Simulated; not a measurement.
A plane-wave DFT run (scalar-relativistic PAW potentials unless the input names others): input and command.

```yaml
crystal:
  lattice:
    - [5.5051169748, 5.5051169748, -5.5051169748]
    - [-5.5051169748, -5.5051169748, -5.5051169748]
    - [-5.5051169748, 5.5051169748, 5.5051169748]
  atoms:
    - { symbol: Ga, position: [0.4898900207, 0.2487103884, 0.25] }
    - { symbol: Ga, position: [0.75, 0.0, 0.25] }
    - { symbol: Ga, position: [0.75, 0.5, 0.75] }
    - { symbol: Ga, position: [-0.0012896116, 0.5, 0.4898900207] }
    - { symbol: Ga, position: [0.25, 0.2487103884, 0.4898900207] }
    - { symbol: Ga, position: [0.5012896116, -0.0088203677, 0.5012896116] }
    - { symbol: Ga, position: [0.7411796323, 0.7512896116, 0.5012896116] }
    - { symbol: Ga, position: [0.9987103884, 0.7398900207, 0.25] }
    - { symbol: Ga, position: [0.4898900207, 0.5, -0.0012896116] }
    - { symbol: Ga, position: [0.7588203677, 0.2601099793, 0.0101099793] }
    - { symbol: Ga, position: [0.0101099793, 0.2601099793, 0.7588203677] }
    - { symbol: Ga, position: [0.25, 1.0, 0.75] }
    - { symbol: Ga, position: [0.5012896116, 0.7512896116, 0.7411796323] }
    - { symbol: Ga, position: [0.0101099793, 0.0088203677, 0.0101099793] }
    - { symbol: Ga, position: [0.25, 0.7398900207, -0.0012896116] }
    - { symbol: P, position: [0.25, 0.5, 0.0203685473], spin: 0.75 }
    - { symbol: P, position: [0.5001375078, 0.2514757653, 0.0014757653] }
    - { symbol: P, position: [0.7513382575, 0.0013382575, -0.0001375078] }
    - { symbol: P, position: [0.7486617425, 0.5, 0.4985242347] }
    - { symbol: P, position: [0.0203685473, 0.5, 0.25], spin: 0.75 }
    - { symbol: P, position: [0.25, 0.2703685473, 0.25], spin: 0.75 }
    - { symbol: P, position: [0.4985242347, -0.0013382575, 0.25] }
    - { symbol: P, position: [0.7486617425, 0.7485242347, 0.25] }
    - { symbol: P, position: [0.0014757653, 0.7501375078, 0.0014757653] }
    - { symbol: P, position: [0.4985242347, 0.5, 0.7486617425] }
    - { symbol: P, position: [0.7513382575, 0.2498624922, 0.7513382575] }
    - { symbol: P, position: [0.0014757653, 0.2514757653, 0.5001375078] }
    - { symbol: P, position: [0.25, -0.0013382575, 0.4985242347] }
    - { symbol: P, position: [0.4796314527, 0.7296314527, 0.4796314527], spin: 0.75 }
    - { symbol: P, position: [-0.0001375078, 0.0013382575, 0.7513382575] }
    - { symbol: P, position: [0.25, 0.7485242347, 0.7486617425] }
  host:
    lattice:
      - [0.0, 2.7525584874, 2.7525584874]
      - [2.7525584874, 0.0, 2.7525584874]
      - [2.7525584874, 2.7525584874, 0.0]
    atoms:
      - { symbol: Ga, position: [0.0, 0.0, 0.0] }
      - { symbol: P, position: [0.25, 0.25, 0.25] }
total_charge: -2
basis:
  ecutwfc: 420
  xc_grid: 2
kpoints:
  mp_grid: { grid: [3, 3, 3], shift: [0.0, 0.0, 0.0] }
hamiltonian:
  xc: pbe
scf:
  max_iter: 50
output:
  forces: true
  eigenvalues: true
magnetization:
  spin_polarized: true
relax:
  adjacent_minimum: "off"
  f_tol: 0.025
  max_steps: 45
```

```bash
dft run input.yaml --threads 4 --pin off --max-ram 8192MiB --backend cpu --events-out ev --progress --plain --runs-dir out
```

Problem. What will the program do with this input?

Solution. The program refuses it, because of no occupation method (scf.occupations: {"method": "gaussian", "width": 0.01} → not typed). With the sound run's settings it is accepted.

Abridged log:
```
Error: YAML parse error: `scf.occupations.method` is required: fixed only where the cell keeps a band gap throughout the run, explicit beside scf.occupations.values (under evaluate: without them), else a smearing such as fermi_dirac (scf.occupations.width is optional; its entry in the input reference gives the default)
```